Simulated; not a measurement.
# PtTeSe (TePtSe-type): one cell, many starting occupations (series 2), part 2 of 2

DFT+U has many self-consistent solutions. How far apart do the states of PtTeSe (TePtSe-type) lie when only the starting occupations change? Cell and atoms stay fixed.

DFT r²SCAN+U (U_eff = 4 eV on Pt d), plane waves, PAW, no spin–orbit coupling unless a run says so. The steps go on from the part before.

## 5. Random orbitals: fully mixed, one electron more

Contents of input.yaml:

```yaml
crystal:
  lattice:
    - [3.9076679, 0.0, 0.0]
    - [-1.95383395, 3.38413967, 0.0]
    - [0.0, 0.0, 5.34241515]
  atoms:
    - { symbol: Pt, position: [0.3333333333, 0.6666666667, 0.99248566], spin: 3.0 }
    - { symbol: Se, position: [0.6666666667, 0.3333333333, 0.75489867] }
    - { symbol: Te, position: [0.0, 0.0, 0.25261467] }
basis:
  ecutwfc: 500
  ecutrho_ratio: 4
kpoints:
  mp_grid: { grid: [6, 6, 4] }
hamiltonian:
  xc: r2scan
  hubbard:
    sites:
      - { site: 0, l: d, u_eff: 4.0, starting_ns: [{ spin: up, occupation_matrix: s0up }, { spin: down, occupation_matrix: s0down }] }
    occupation_matrices:
      s0up:
        matrix:
          - [0.97, 0.0, 0.0, 0.0, 0.0]
          - [0.0, 0.97, 0.0, 0.0, 0.0]
          - [0.0, 0.0, 0.97, 0.0, 0.0]
          - [0.0, 0.0, 0.0, 0.97, 0.0]
          - [0.0, 0.0, 0.0, 0.0, 0.97]
      s0down:
        matrix:
          - [0.11341, -0.1058, 0.00326, -0.02755, 0.26086]
          - [-0.1058, 0.31505, -0.0144, 0.38318, -0.18711]
          - [0.00326, -0.0144, 0.02077, -0.02247, 0.00249]
          - [-0.02755, 0.38318, -0.02247, 0.73524, 0.14077]
          - [0.26086, -0.18711, 0.00249, 0.14077, 0.81554]
    ns_hold: { iters: 5 }
scf:
  occupations: { method: gaussian, width: 0.05 }
  lower_state_search: "off"
  max_iter: 150
output:
  forces: true
  stress: true
  eigenvalues: true
  populations: true
  hubbard: { sites: [{ site: 0, l: d }] }
magnetization:
  spin_polarized: true
```

The typed matrices put 0.97 on the chosen orbitals and 0.02 on the others, and are held for 5 cycles.

The run is started by

```console
> dft run input.yaml --threads 4 --pin off --max-ram 6144MiB --backend cpu --events-out ev --progress --plain --runs-dir out
```

Output, cut to the lines that bear on the results:

```text
Warning: crystal.symmetry: narrowed to the stabiliser of the occupation matrices — unitary ops 6 → 1; lowered by the specified shell (site 0, l: d); largest admitted image defect 4.4e-16, smallest excluded 3.7e-1 — at a splitting's scale: the group the occupation matrices' own texture admits
Warning: RAYON_NUM_THREADS=4 ignored (pool sized by the plan → 4); use --threads N
Pt: projections on atomic orbitals take those of the free atom [Kr 4d10 4f14] 5s2 5p6 5d9 6s1, of charge +0.00 (hamiltonian.pseudopotentials.projection_atoms); the dataset's partial waves leave at most 9.1e-5 of an orbital's norm unspanned inside its sphere
Se: projections on atomic orbitals take those of the free atom [Ar] 3d10 4s2 4p4, of charge +0.00 (hamiltonian.pseudopotentials.projection_atoms); the dataset's partial waves leave at most 2.3e-6 of an orbital's norm unspanned inside its sphere
Te: projections on atomic orbitals take those of the free atom [Kr] 4d10 5s2 5p4, of charge +0.00 (hamiltonian.pseudopotentials.projection_atoms); the dataset's partial waves leave at most 7.8e-6 of an orbital's norm unspanned inside its sphere
[...]
Pseudopotentials: kind: paw
Pseudopotential: Pt, paw, valence charge 18, recommended cutoff 500 eV (meta_gga), Pt.paw
[...]
WARN: the starting moments were not kept: the SCF closed with an absolute magnetisation of 1.4e-5 μB, where they sum to 3 μB in size (1 site). That is at most 0.1 of that sum. Measured as dr2_m measures the in/out step, that magnetisation stands 4.6e-11 eV from none, at or under the [...]
WARN: hamiltonian.hubbard: on 1 of 2 specified blocks the occupation matrix of this SCF's result fails the test of the specified filling. At site 0 ↓ (sites count from 0 in the list of atoms of the cell that this SCF solves) the least filled combination of the orbitals specified full has [...]
--- Forces (eV/Å), atoms counted from 1 ---
  atom   1  Pt     0.00000023     0.00000001     0.00390182
  atom   2  Se    -0.00000018     0.00000004    -0.11319393
  atom   3  Te     0.00000035    -0.00000005     0.10929393
[...]
--- Stress (GPa, compression-positive) ---
        0.412408      -0.000000       0.000003
       -0.000001       0.412406       0.000000
        0.000003       0.000000      -0.290586
  P = ⅓ Tr σ = 0.1781 GPa (1.781 kbar)
--- Band table (eV; the first three rows and the last of 152) ---
[...]
Occupation matrices written to <dir>
--- Löwdin populations: 3 sites ---
  site symbol       q [e]    m [muB]
     0     Pt     17.7223     0.0000
     1     Se     16.2728     0.0000
     2     Te     15.7972    -0.0000
  spilling = 0.004155 (of n_electrons = 50.000000)
--- Occupation matrices: 1 shell (run DFT+U table (all-electron-ortho-atomic); ε = 7.78e-4) ---
  Pt0 d_5D: site group C3v (3m)
  Pt0 d_5D up     Tr n = 4.4761  λ = 0.764 0.764 0.982 0.983 0.983  [2× xz 0.31 E(1.00) | z2 1.00 A1(1.00) | 2× xy 0.31 E(1.00)]
  Pt0 d_5D dn     Tr n = 4.4761  λ = 0.764 0.764 0.982 0.983 0.983  [2× yz 0.31 E(1.00) | z2 1.00 A1(1.00) | 2× x2-y2 0.31 E(1.00)]
  specified occupation → Pt0 d_5D up: matrix, ‖Δ‖_F = 0.2926, Tr Δ = +0.3739, displaced = 0.2257, d_λ = 0.2926; orbital distance = 0.0000
  specified occupation → Pt0 d_5D dn: matrix, ‖Δ‖_F = 1.5650, Tr Δ = -2.4761, displaced = 1.4501, d_λ = 1.4254; orbital distance = 1.4815
  Tr n, λ and their labels are of the run-group-symmetrised matrices; stabiliser: 12 of 12 elements of G0×{1,Θ} (closed), max defect 7.3e-6 at τ = 1.7e-4
```

Wall time 49 s (4 threads of Arm Neoverse V2, shared host); peak memory 0.81 GiB.

Result: no gap, pressure 0.2 GPa, no moment over 0.05 μB in any sphere, largest force component 0.11 eV/Å, 1 symmetry operation imposed. The program reports that the typed filling wasn't kept.

How the shells are filled (orbitals counted by the eigenvalues of the occupation matrices):

```tsv
shell	channel	electrons	over 0.8	0.2 to 0.8	under 0.2
Pt 5d (atom 1)	up	4.48	3	2	0
Pt 5d (atom 1)	down	4.48	3	2	0
```

## 6. Random orbitals: drawn by pairs, first filling

Edit input.yaml of step 5 so:

```diff
@@ -6,3 +6,3 @@
   atoms:
-    - { symbol: Pt, position: [0.3333333333, 0.6666666667, 0.99248566], spin: 3.0 }
+    - { symbol: Pt, position: [0.3333333333, 0.6666666667, 0.99248566], spin: 4.0 }
     - { symbol: Se, position: [0.6666666667, 0.3333333333, 0.75489867] }
@@ -29,8 +29,8 @@
         matrix:
-          - [0.11341, -0.1058, 0.00326, -0.02755, 0.26086]
-          - [-0.1058, 0.31505, -0.0144, 0.38318, -0.18711]
-          - [0.00326, -0.0144, 0.02077, -0.02247, 0.00249]
-          - [-0.02755, 0.38318, -0.02247, 0.73524, 0.14077]
-          - [0.26086, -0.18711, 0.00249, 0.14077, 0.81554]
-    ns_hold: { iters: 5 }
+          - [0.02, 0.0, 0.0, 0.0, 0.0]
+          - [0.0, 0.495, -0.475, 0.0, 0.0]
+          - [0.0, -0.475, 0.495, 0.0, 0.0]
+          - [0.0, 0.0, 0.0, 0.02, 0.0]
+          - [0.0, 0.0, 0.0, 0.0, 0.02]
+    ns_hold: { iters: 12 }
 scf:
```

The typed matrices put 0.97 on the chosen orbitals and 0.02 on the others, and are held for 12 cycles.

The run is started by

```console
> dft run input.yaml --threads 4 --pin off --max-ram 6144MiB --backend cpu --events-out ev --progress --plain --runs-dir out
```

Output, cut to the lines that bear on the results:

```text
Warning: crystal.symmetry: narrowed to the stabiliser of the occupation matrices — unitary ops 6 → 1; lowered by the specified shell (site 0, l: d); largest admitted image defect 4.4e-16, smallest excluded 4.1e-1 — at a splitting's scale: the group the occupation matrices' own texture admits
Warning: RAYON_NUM_THREADS=4 ignored (pool sized by the plan → 4); use --threads N
Pt: projections on atomic orbitals take those of the free atom [Kr 4d10 4f14] 5s2 5p6 5d9 6s1, of charge +0.00 (hamiltonian.pseudopotentials.projection_atoms); the dataset's partial waves leave at most 9.1e-5 of an orbital's norm unspanned inside its sphere
Se: projections on atomic orbitals take those of the free atom [Ar] 3d10 4s2 4p4, of charge +0.00 (hamiltonian.pseudopotentials.projection_atoms); the dataset's partial waves leave at most 2.3e-6 of an orbital's norm unspanned inside its sphere
Te: projections on atomic orbitals take those of the free atom [Kr] 4d10 5s2 5p4, of charge +0.00 (hamiltonian.pseudopotentials.projection_atoms); the dataset's partial waves leave at most 7.8e-6 of an orbital's norm unspanned inside its sphere
[...]
[... 2 set-up lines as earlier in the session ...]
[...]
WARN: the starting moments were not kept: the SCF closed with an absolute magnetisation of 2.1e-5 μB, where they sum to 4 μB in size (1 site). That is at most 0.1 of that sum. Measured as dr2_m measures the in/out step, that magnetisation stands 1.3e-10 eV from none, at or under the [...]
WARN: hamiltonian.hubbard: on 1 of 2 specified blocks the occupation matrix of this SCF's result fails the test of the specified filling. At site 0 ↓ (sites count from 0 in the list of atoms of the cell that this SCF solves) the least filled combination of the orbitals specified full has [...]
--- Forces (eV/Å), atoms counted from 1 ---
  atom   1  Pt    -0.00000008    -0.00000005     0.00389928
  atom   2  Se     0.00000128    -0.00000007    -0.11319556
  atom   3  Te    -0.00000099     0.00000009     0.10929664
[...]
--- Stress (GPa, compression-positive) ---
        0.412393      -0.000015      -0.000009
       -0.000015       0.412393       0.000000
       -0.000008       0.000000      -0.290585
  P = ⅓ Tr σ = 0.1781 GPa (1.781 kbar)
--- Band table (eV; the first three rows and the last of 152) ---
[...]
Occupation matrices written to <dir>
--- Löwdin populations: 3 sites ---
  site symbol       q [e]    m [muB]
     0     Pt     17.7223     0.0000
     1     Se     16.2728     0.0000
     2     Te     15.7972    -0.0000
  spilling = 0.004155 (of n_electrons = 50.000000)
--- Occupation matrices: 1 shell (run DFT+U table (all-electron-ortho-atomic); ε = 1.25e-3) ---
  Pt0 d_5D: site group C3v (3m)
  Pt0 d_5D up     Tr n = 4.4761  λ = 0.764 0.764 0.982 0.983 0.983  [2× yz 0.31 E(1.00) | z2 1.00 A1(1.00) | 2× x2-y2 0.31 E(1.00)]
  Pt0 d_5D dn     Tr n = 4.4761  λ = 0.764 0.764 0.982 0.983 0.983  [2× yz 0.31 E(1.00) | z2 1.00 A1(1.00) | 2× x2-y2 0.31 E(1.00)]
  specified occupation → Pt0 d_5D up: matrix, ‖Δ‖_F = 0.2926, Tr Δ = +0.3739, displaced = 0.2257, d_λ = 0.2926; orbital distance = 0.0000
  specified occupation → Pt0 d_5D dn: matrix, ‖Δ‖_F = 1.7951, Tr Δ = -3.4261, displaced = 1.8489, d_λ = 1.7204; orbital distance = 1.0625
  Tr n, λ and their labels are of the run-group-symmetrised matrices; stabiliser: 12 of 12 elements of G0×{1,Θ} (closed), max defect 1.2e-5 at τ = 2.7e-4
```

Wall time 64 s (4 threads of Arm Neoverse V2, shared host); peak memory 0.8 GiB.

End state: no gap, pressure 0.2 GPa, no moment over 0.05 μB in any sphere, largest force component 0.11 eV/Å, 1 symmetry operation imposed. The program reports that the typed filling wasn't kept.

The shells' filling, with natural orbitals sorted by occupation:

```tsv
shell	channel	electrons	over 0.8	0.2 to 0.8	under 0.2
Pt 5d (atom 1)	up	4.48	3	2	0
Pt 5d (atom 1)	down	4.48	3	2	0
```

## 7. All runs side by side

What follows sums up all 2 parts.

Energies count from the lowest free state and have the smearing extrapolated to zero.

| start | energy (meV/atom) | gap (eV) | pressure (GPa) | largest moment (μB) | SCF cycles | time |
| --- | --- | --- | --- | --- | --- | --- |
| from atoms, symmetry kept, no search (earlier series) | 0.0 | metal | 0.2 | 0.00 | 19 | 16 s |
| random orbitals: single harmonics, second filling | 0.0 | metal | 0.2 | 0.00 | 36 | 51 s |
| random orbitals: fully mixed, one electron more | 0.0 | metal | 0.2 | 0.00 | 24 | 49 s |
| random orbitals: fully mixed, first filling | 0.0 | metal | 0.2 | 0.00 | 32 | 66 s |
| random orbitals: single harmonics, first filling | 0.0 | metal | 0.2 | 0.00 | 24 | 32 s |
| random orbitals: drawn by pairs, first filling | 0.0 | metal | 0.2 | 0.00 | 32 | 64 s |

The 6 free runs end within about 1 meV/atom of each other. The lowest state found need not be the ground state, and the geometry wasn't relaxed for any of them. Spin–orbit coupling is left out.
